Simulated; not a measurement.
## Si (I4/mmm), clamped-ion strain scan

The calculation used DFT PBE+D3(BJ), scalar-relativistic, plane waves, PAW. Cutoff 420 eV, Γ-centred 22×22×22 k-points, Gaussian smearing of 0.15 eV. No spin polarisation. Energies are free energies at this smearing, counted from the undisturbed cell; pressure is positive in compression.

The undisturbed cell (as given, not relaxed at this level; it stands at -1.8 GPa; this form isn't the usual structure):

```xyz
1
Lattice="-1.6269 1.6269 1.3203 1.6269 -1.6269 1.3203 1.6269 1.6269 -1.3203" Properties=species:S:1:pos:R:3 pbc="T T T"
Si    0.0000    0.0000    0.0000
```

The cell is strained by ε times the Voigt pattern (0, 1, 0, 0, 0, 0) (xx, yy, zz, yz, xz, xy; engineering shear) with fractional coordinates fixed. The cell is metallic on the mesh throughout.

```tsv
ε	ΔE (meV/atom)	stress summed along the pattern (GPa, tension positive)	pressure (GPa)
-0.0200	-0.5	-1.21	0.2
-0.0150	-0.9	-0.39	-0.3
-0.0100	-0.9	0.32	-0.9
0.0000	0.0	1.68	-1.8
0.0050	0.9	2.36	-2.2
0.0100	2.1	3.01	-2.6
0.0150	3.5	3.63	-3.0
0.0200	5.2	4.24	-3.4
```

Time and hardware: 7 of the runs behind this (PBE+D3(BJ) single point) took 7.6 to 15 s of wall time each (median 14 s), on one thread (processor not recorded). The program was a development build.
